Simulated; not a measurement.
All cells below were computed with r2SCAN (plane-wave PAW, no spin polarisation, atoms fixed as given).

Task: Which of them gave these results: no gap, pressure 0.2 GPa, largest force 0.63 eV/Å, largest positive Bader charge +0.77 e?
A.
CsNaPt (500 eV, 6×6×4 mesh on the cell that ran, as a rule the primitive one, fermi-dirac 0.1 eV)
```
Pt Na Cs
1.0
     4.71675    0.00000    0.00000
     0.00000    4.71675    0.00000
     0.00000    0.00000    7.68613
Pt Na Cs
2 2 2
Cartesian
  1.1792 1.1792 1.6141
  3.5376 3.5376 6.0720
  3.5376 1.1792 0.0000
  1.1792 3.5376 0.0000
  1.1792 1.1792 4.9960
  3.5376 3.5376 2.6901
```
B.
Ti2CS (500 eV, 12×12×3 mesh on the cell that ran, as a rule the primitive one, fermi-dirac 0.1 eV)
```
Ti C S
1.0
     3.17913    0.00000    0.00000
    -1.58956    2.75321    0.00000
     0.00000    0.00000   11.09229
Ti C S
4 2 2
Cartesian
  0.0000 1.8355 1.0981
  1.5896 0.9177 6.6443
  0.0000 1.8355 4.4480
  1.5896 0.9177 9.9942
  0.0000 0.0000 0.0000
  0.0000 0.0000 5.5461
  1.5896 0.9177 2.7731
  0.0000 1.8355 8.3192
```
C.
SnAs (500 eV, 3×5×5 mesh on the cell that ran, as a rule the primitive one, fermi-dirac 0.0193 eV)
```cif
data_structure
_symmetry_space_group_name_H-M 'P 1'
_symmetry_Int_Tables_number 1
_cell_length_a 7.0399
_cell_length_b 4.0783
_cell_length_c 4.0525
_cell_angle_alpha 59.959
_cell_angle_beta 73.287
_cell_angle_gamma 90.510
_cell_volume 94.81
loop_
_atom_site_label
_atom_site_type_symbol
_atom_site_fract_x
_atom_site_fract_y
_atom_site_fract_z
_atom_site_occupancy
Sn1 Sn 0.01378 0.01021 0.99713 1
Sn2 Sn 0.49944 0.49569 0.00351 1
As1 As 0.24870 0.74276 0.49507 1
As2 As 0.76092 0.25150 0.49053 1
```

Result: C. The others gave Ti2CS: no gap, 5.6 GPa; CsNaPt: gap 1.71 eV, 2.2 GPa.

Origins: Ti2CS, a database entry at a rescaled volume; CsNaPt, a known structure type with other elements, at an estimated volume; SnAs, a strained cell with displaced atoms. Caveats for one or more cells: no spin-orbit coupling, which can shift this gap by tenths of an eV; the k mesh is coarse if the cell is a metal.

Time and hardware: 3 timed runs behind this (inputs of 4 to 8 atoms) took 26 s to 1.7 min of wall time each, on 1 to 2 threads (processor not recorded). The program was a development build.
